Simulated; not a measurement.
**Relaxation of BTe₁₆W₈**

The calculation used an electronic-structure code, DFT PBE+D3(BJ), scalar-relativistic, plane waves, PAW. (420 eV cutoff, 3×3×2 k-mesh, shifted by half a step, Gaussian smearing of 0.01 eV, no spin polarisation)

What was changed: B interstitial, charge +3, atoms relaxed at the host's cell.

Spin-orbit coupling is left out, which matters for the bands and energies of heavy elements.

In a supercell of 25 atoms the defect feels its periodic images, and the cell reads as a metal on the mesh, so a level in the gap can't be told from a carrier in the bands.

Spin polarisation was left out.

Command:

```bash
dft run input.yaml --threads 4 --pin off --max-ram 10240MiB --backend cpu --events-out ev --progress --plain --runs-dir out
```

Input:

```yaml
crystal:
  lattice:
    - [-6.9997968384, 0.0, 0.0]
    - [3.4998984192, -6.0620018834, 0.0]
    - [0.0, 0.0, 13.7428122146]
  atoms:
    - { symbol: Te, position: [0.3306317275, 0.1653175698, 0.8806158954] }
    - { symbol: Te, position: [0.3326987891, 0.6664151689, 0.8841516509] }
    - { symbol: Te, position: [0.8337730769, 0.1659127683, 0.8784614125] }
    - { symbol: Te, position: [0.8338954709, 0.6680364687, 0.8788404957] }
    - { symbol: Te, position: [0.1628444081, 0.3274664406, 0.1160965178] }
    - { symbol: Te, position: [0.1636049296, 0.8317844882, 0.1164617355] }
    - { symbol: Te, position: [0.6661701408, 0.3329845012, 0.0982017966] }
    - { symbol: Te, position: [0.6774005041, 0.8375418568, 0.1191669477] }
    - { symbol: Te, position: [0.1654140497, 0.330441052, 0.3793414382] }
    - { symbol: Te, position: [0.1654335735, 0.8347000227, 0.3793048465] }
    - { symbol: Te, position: [0.666226746, 0.3330391299, 0.3981323399] }
    - { symbol: Te, position: [0.6712449245, 0.8355580428, 0.3792320622] }
    - { symbol: Te, position: [0.3306396004, 0.1653199362, 0.614861108] }
    - { symbol: Te, position: [0.3326784091, 0.6664092433, 0.6112888217] }
    - { symbol: Te, position: [0.8337517436, 0.1659110598, 0.6170146071] }
    - { symbol: Te, position: [0.8338746364, 0.6680172022, 0.616637508] }
    - { symbol: W, position: [0.3682709815, 0.1860406421, 0.2495059191] }
    - { symbol: W, position: [0.3340322806, 0.666860972, 0.2481770092] }
    - { symbol: W, position: [0.8151109309, 0.1939263539, 0.2490355247] }
    - { symbol: W, position: [0.8135485109, 0.6239706827, 0.2493508631] }
    - { symbol: W, position: [0.1727914112, 0.3403874951, 0.747741563] }
    - { symbol: W, position: [0.1720859626, 0.8321352053, 0.747742944] }
    - { symbol: W, position: [0.6620102928, 0.3316780815, 0.7477609985] }
    - { symbol: W, position: [0.6572741881, 0.8280833848, 0.7477473036] }
    - { symbol: B, position: [-0.0046375027, -0.003321733, 0.2480419381] }
  host:
    lattice:
      - [3.4998984192, 0.0, 0.0]
      - [-1.7499492096, 3.0310009417, 0.0]
      - [0.0, 0.0, 13.7428122146]
    atoms:
      - { symbol: Te, position: [0.3333333333, 0.6666666667, 0.8828370364] }
      - { symbol: Te, position: [0.6666666667, 0.3333333333, 0.1171629636] }
      - { symbol: Te, position: [0.6666666667, 0.3333333333, 0.3828370364] }
      - { symbol: Te, position: [0.3333333333, 0.6666666667, 0.6171629636] }
      - { symbol: W, position: [0.3333333333, 0.6666666667, 0.25] }
      - { symbol: W, position: [0.6666666667, 0.3333333333, 0.75] }
total_charge: 3
basis:
  ecutwfc: 420
  xc_grid: 2
kpoints:
  mp_grid: { grid: [3, 3, 2], shift: [0.0, 0.0, 0.5] }
hamiltonian:
  xc: pbe
  dispersion: d3bj
scf:
  occupations: { method: gaussian, width: 0.01 }
output:
  forces: true
  stress: false
  eigenvalues: true
  charged_corrections:
    defect_position: [0.0, 0.0, 0.17857143]
    epsilon: [[20.4108, 0.0, 0.0], [0.0, 20.4108, 0.0], [0.0, 0.0, 11.9836]]
  write_density: true
  write_potential: true
  elf: true
  volumetric_format: npy
relax:
  adjacent_minimum: "off"
  f_tol: 0.025
  max_steps: 45
```

F is the free energy.

At steps 2, 24 the energy rises: a step can overshoot before the optimiser corrects it.

Steps (first and last ten):

```tsv
step	F − F(1) (eV)	largest force component (eV/Å)
1	0.0000	0.601
2	0.2634	1.217
3	-0.0873	0.216
4	-0.0948	0.056
5	-0.0955	0.083
6	-0.0961	0.057
7	-0.0968	0.043
8	-0.0977	0.050
9	-0.0980	0.051
10	-0.0997	0.066
22	-0.1028	0.072
23	-0.1201	0.247
24	-0.0514	1.636
25	-0.1377	0.228
26	-0.1614	0.130
27	-0.1344	0.399
28	-0.1658	0.058
29	-0.1661	0.031
30	-0.1654	0.070
31	-0.1663	0.005
```

Relaxed structure:

```
CELL_PARAMETERS angstrom
-6.99980 0.00000 0.00000
3.49990 -6.06200 0.00000
0.00000 0.00000 13.74281
ATOMIC_POSITIONS crystal
Te 0.33223 0.16792 0.87848
Te 0.33708 0.67493 0.88473
Te 0.83576 0.16987 0.87541
Te 0.83479 0.66977 0.88638
Te 0.17332 0.34741 0.10548
Te 0.16170 0.83432 0.12101
Te 0.65667 0.31483 0.10238
Te 0.67407 0.83646 0.11976
Te 0.17333 0.34744 0.39095
Te 0.16172 0.83432 0.37543
Te 0.65666 0.31483 0.39407
Te 0.67404 0.83645 0.37667
Te 0.33224 0.16793 0.61753
Te 0.33707 0.67492 0.61128
Te 0.83576 0.16988 0.62060
Te 0.83479 0.66976 0.60963
W 0.34281 0.19700 0.24822
W 0.33186 0.65825 0.24821
W 0.85233 0.19644 0.24822
W 0.80102 0.60673 0.24822
W 0.18186 0.35435 0.74801
W 0.15842 0.82459 0.74801
W 0.67048 0.35253 0.74801
W 0.66343 0.81926 0.74801
B 0.97732 0.95443 0.24823
```

The run converged. Time: 9 min on 4 threads of AMD EPYC 9R45 96-Core Processor (Zen 5), with other jobs on the host, peak memory 3 GiB.